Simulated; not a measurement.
# CaCd: the cost of one run

Computed with an electronic-structure code (DFT PBEsol, all-electron LAPW, scalar-relativistic unless said, unless a step's input says otherwise).

2 further runs of the same task are left out: 1 that didn't finish, 1 set aside as unsound or not needed.

**1. Starting point**

Symmetry: Pm-3m, No. 221, cubic system. The conventional cell has a = 3.770 Å, b = 3.770 Å, c = 3.770 Å, α = 90.00°, β = 90.00°, γ = 90.00°. Ca (site symmetry m-3m) has 8 Cd at 3.27 Å as nearest neighbours. Cd (site symmetry m-3m) has 8 Ca at 3.27 Å as nearest neighbours.

As a file:

```xyz
2
Lattice="3.7704 0.0000 0.0000 0.0000 3.7704 0.0000 0.0000 0.0000 3.7704" Properties=species:S:1:pos:R:3 pbc="T T T"
Ca    0.0000    0.0000    0.0000
Cd    1.8852    1.8852    1.8852
```

Cartesian axes are those of the input's lattice vectors. The structure goes back to a database entry.

**2. Reference run, LAPW**

input.yaml reads:

```yaml
crystal:
  lattice:
    - [3.77040848953, 0.0, 0.0]
    - [0.0, 3.77040848953, 0.0]
    - [0.0, 0.0, 3.77040848953]
  atoms:
    - { symbol: Ca, position: [0.0, 0.0, 0.0] }
    - { symbol: Cd, position: [0.5, 0.5, 0.5] }
kpoints:
  mp_grid: { grid: [12, 12, 12] }
scf:
  occupations: { method: fermi_dirac, width: 0.08 }
hamiltonian:
  xc: pbesol
  pseudopotentials: { kind: all_electron, lapw: { basis_error: 0.0005 } }
elastic:
  mode: relaxed_ion
  stencil: two_point
  amplitude: 0.003
```

Run with:

```
dft run input.yaml --threads 1 --pin off --max-ram 2560MiB --backend cpu --events-out ev --progress --plain --runs-dir out
```

**Question.** How long does this run take on 1 thread of AMD EPYC 7R13 (Zen 3), shared host, and how much memory does it need?

About 1.9 min, with a peak of 0.86 GiB.
